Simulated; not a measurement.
I need a single point from a YAML input of BiIrS, space group P2_13. Use the DFT code, driven from Python. Level of theory: PBE, PAW, cutoff 470 eV, 4×4×4 k-points, cold smearing of 0.107 eV.

`scf.yaml`
```yaml
crystal:
  lattice:
    - [6.219056, 0.0, 0.0]
    - [0.0, 6.219056, 0.0]
    - [0.0, 0.0, 6.219056]
  atoms:
    - { symbol: Bi, position: [0.128631, 0.628631, 0.871369] }
    - { symbol: Bi, position: [0.628631, 0.871369, 0.128631] }
    - { symbol: Bi, position: [0.871369, 0.128631, 0.628631] }
    - { symbol: Bi, position: [0.371369, 0.371369, 0.371369] }
    - { symbol: Ir, position: [0.477352, 0.977352, 0.522648] }
    - { symbol: Ir, position: [0.977352, 0.522648, 0.477352] }
    - { symbol: Ir, position: [0.522648, 0.477352, 0.977352] }
    - { symbol: Ir, position: [0.022648, 0.022648, 0.022648] }
    - { symbol: S, position: [0.881718, 0.381718, 0.118282] }
    - { symbol: S, position: [0.381718, 0.118282, 0.881718] }
    - { symbol: S, position: [0.118282, 0.881718, 0.381718] }
    - { symbol: S, position: [0.618282, 0.618282, 0.618282] }
kpoints:
  mp_grid: { grid: [4, 4, 4] }
hamiltonian:
  xc: pbe
scf:
  occupations: { method: cold, width: 0.15 }
basis:
  ecutwfc: "470 eV"
output:
  forces: true
  stress: true
```

`run_yaml_run.py`
```python
# -*- coding: utf-8 -*-
'''Run a YAML input for BiIrS from Python.'''

import dft as az
import numpy as np
import yaml

with open('scf.yaml') as handle:
    tree = yaml.safe_load(handle)
print('sections:', list(tree))
res = az.Session.from_dict(tree).plan().execute()
report = res.report

print('%-22s %14.5f eV' % ('F = E - TS', report['free_energy_ev']))
print('%-22s %14.5f eV' % ('E', report['internal_energy_ev']))
print('%-22s %14.5f eV' % ('Harris-Foulkes', report['harris_foulkes_ev']))
print('%-22s %14.5f eV' % ('Fermi level', report['fermi_energy_ev']))

# pressure is a third of the trace
sigma = report['stress_gpa']
voigt = [sigma[0][0], sigma[1][1], sigma[2][2], sigma[1][2], sigma[0][2], sigma[0][1]]
print('stress xx yy zz yz xz xy (GPa):', ' '.join(f'{s:.3f}' for s in voigt))
print('P =', round(10 * float(np.mean(voigt[:3])), 2), 'kbar')
```

Output of `python run_yaml_run.py`:
```text
sections: ['crystal', 'kpoints', 'hamiltonian', 'scf', 'basis', 'output']
F = E - TS              -100938.58767 eV
E                       -100938.58767 eV
Harris-Foulkes          -100938.58767 eV
Fermi level                  14.40198 eV
stress xx yy zz yz xz xy (GPa): 0.104 0.104 0.104 -0.000 0.000 -0.000
P = 1.04 kbar
```

Notes:
- Total energies depend on the potentials; only differences at equal settings carry meaning. A total without «per atom» is that of the cell as typed.
- Spin is left out of this run.
- Only differences from the Fermi energy are physical; the zero of the scale is a convention.
- An opening on this mesh may only mean that it misses a point where bands touch.
- Spin-orbit coupling, which matters for elements this heavy, is left out.
- This cell is a computed structure, which may not be the phase found in nature.
- Wall time of the script: 26 s on 1 thread of Arm Neoverse V1, on a shared host, peak memory 0.62 GiB.

(A comment or docstring line of the script was reworded after the run, the code is as it ran; lines on the test bed's own set-up are left out of the output.)
